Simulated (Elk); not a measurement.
## Sn: the change of interstitial charge with volume per atom

All results are calculated (Elk 11.2.3 patched). All-electron APW+lo DFT of a crystal at fixed atoms; charges and moments inside the muffin-tin spheres and between them, moments signed along the start.

Cell of the first row (space group I4/mmm, No. 139):
```
cell vectors (Å)
  -1.5583     1.5583     2.8561
   1.5583    -1.5583     2.8561
   1.5583     1.5583    -2.8561
atoms (fractions of the cell vectors)
Sn  0.00000  0.00000  0.00000
```

Settings of every row: method all-electron APW+lo; functional PBE; relativity scalar; k mesh 14x14x14; filling fermi-dirac; smearing width 0.0544 eV; radius times cutoff 8; density cutoff 16 1/bohr; wave l max 10; potential l max 7; inner l max 3; radial mesh scale 2; empty states per atom 8; radial step 4; loop limit 120; point nuclei yes; added local orbitals none.

Atom:
| element | start moment (sign of the seed field) | sphere radius (Å) |
| --- | --- | --- |
| Sn | 0 | 1.3759 |

| row | volume per atom (Å³) | interstitial charge (electrons) |
| --- | --- | --- |
| 1 | 27.741 | 1.946658 |
| 2 | 27.756 | 1.947026 |
| 3 | 28.332 | 1.960761 |
| 4 | 28.627 | ? |
| 5 | 28.922 | 1.973874 |
| 6 | 29.512 | 1.986083 |
| 7 | 29.807 | 1.991862 |
| 8 | 30.102 | 1.997443 |
| 9 | 30.397 | 2.002833 |
| 10 | 30.693 | 2.008029 |
| 11 | 31.283 | 2.017914 |

Question: what interstitial charge should row 4 give?

Worked fit of interstitial charge. Take t = volume per atom − 29, in Å³. The shown rows have t = -1.259, -1.244, -0.668, -0.078, 0.512, 0.807, 1.102, 1.397, 1.693, 2.283. Least squares give interstitial charge = 1.9754639 + 0.02132148 × t − 0.00121088 × t² electrons; a straight line predicts inner rows, each left out in turn, worse (root mean square 0.0014 against 7.1e-05 electrons). The rows lie off it by -0.000043, -0.000040, 0.000080, 0.000081, 0.000020, -0.000020, -0.000047, -0.000054, -0.000061, 0.000084 (root mean square 5.8e-05 electrons), a smooth pattern that one more power would take up: the form is only approximate. The withheld row has t = -0.373, so the fit gives 1.9754639 + 0.02132148 × (-0.373) − 0.00121088 × (-0.373)² = 1.967343 electrons.

The calculation gave 1.967436 electrons. The fit lies 0.000093 electrons (0.13 % of the column's range) below it; its largest miss of a shown row is 0.000084 electrons.

Run times: 11 timed runs behind this took 31 to 62 s of wall time each (median 61 s), on one thread of Arm Neoverse N1 (where recorded). Launch command of the longest: `OMP_NUM_THREADS=1 elk`. Some hosts were shared with other jobs.
